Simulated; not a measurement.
## Deforming ZrO$_{2}$

```xyz
6
Lattice="3.5961 0.0000 0.0000 0.0000 3.5961 0.0000 0.0000 0.0000 5.1770" Properties=species:S:1:pos:R:3 pbc="T T T"
Zr    0.0000    0.0000    0.0000
Zr    1.7980    1.7980    2.5885
O     0.0000    1.7980    1.0509
O     0.0000    1.7980    3.6394
O     1.7980    0.0000    1.5376
O     1.7980    0.0000    4.1261
```

Atom numbers follow the list: Zr1, Zr2, O3, O4, O5, O6.

The conventional cell has a = 3.596 Å, b = 3.596 Å, c = 5.177 Å, α = 90.00°, β = 90.00°, γ = 90.00°. Around Zr (atom 1) lie 8 O at 2.08 to 2.37 Å. O (atom 3) has 4 Zr at 2.08 to 2.37 Å as nearest neighbours.

The cell is COD entry 2300612, as deposited and not checked against the literature; nothing was relaxed.

These are results of DFT, PBEsol, all-electron LAPW, scalar-relativistic, not measurements.

Numerical set-up: a Γ-centred 6×6×4 k mesh, Fermi–Dirac smearing of 0.01 eV, basis error target 0.5 meV/atom, no spin polarisation.

The unchanged cell is at -2.02 GPa.

Semilocal functionals give too small gaps.

x, y and z are the Cartesian axes of the cell as listed; fractional coordinates follow a strain, and an engineering shear is twice the off-diagonal strain component.

One change gave: energy change +11 meV/atom; stress change (xx, yy, zz, yz, xz, xy) 0.52, 0.52, 0.55, 2.71, 2.71, 5.22 GPa, compression positive; change of the force on Zr1 (0.293, -0.293, 0.000) eV/Å; gap on the k mesh 3.96 → 3.90 eV. Which change was it?
A. equal xy, yz and zx engineering shear strains of -1 %
B. equal xy, yz and zx engineering shear strains of +2 %
C. equal xy, yz and zx engineering shear strains of -3 %

C. For equal xy, yz and zx engineering shear strains of -1 %: energy change +1 meV/atom; stress change (xx, yy, zz, yz, xz, xy) 0.06, 0.06, 0.06, 0.88, 0.88, 1.72 GPa, compression positive; change of the force on Zr1 (0.097, -0.097, 0.000) eV/Å; gap on the k mesh 3.96 → 3.95 eV. For equal xy, yz and zx engineering shear strains of +2 %: energy change +5 meV/atom; stress change (xx, yy, zz, yz, xz, xy) 0.23, 0.23, 0.23, -1.71, -1.71, -3.37 GPa, compression positive; change of the force on Zr1 (-0.193, 0.193, 0.000) eV/Å; gap on the k mesh 3.96 → 3.94 eV.

Run times: 4 timed runs behind this (inputs of 6 atoms) needed 35 to 50 s of wall time each, on 2 threads of Intel Xeon Platinum 8488C (Sapphire Rapids). Launch command: `dft run input.yaml --threads 2 --pin off --max-ram 8192MiB --backend cpu --events-out ev --progress --plain --runs-dir out`. The hosts were shared, so the times are rough. The program was a development build.
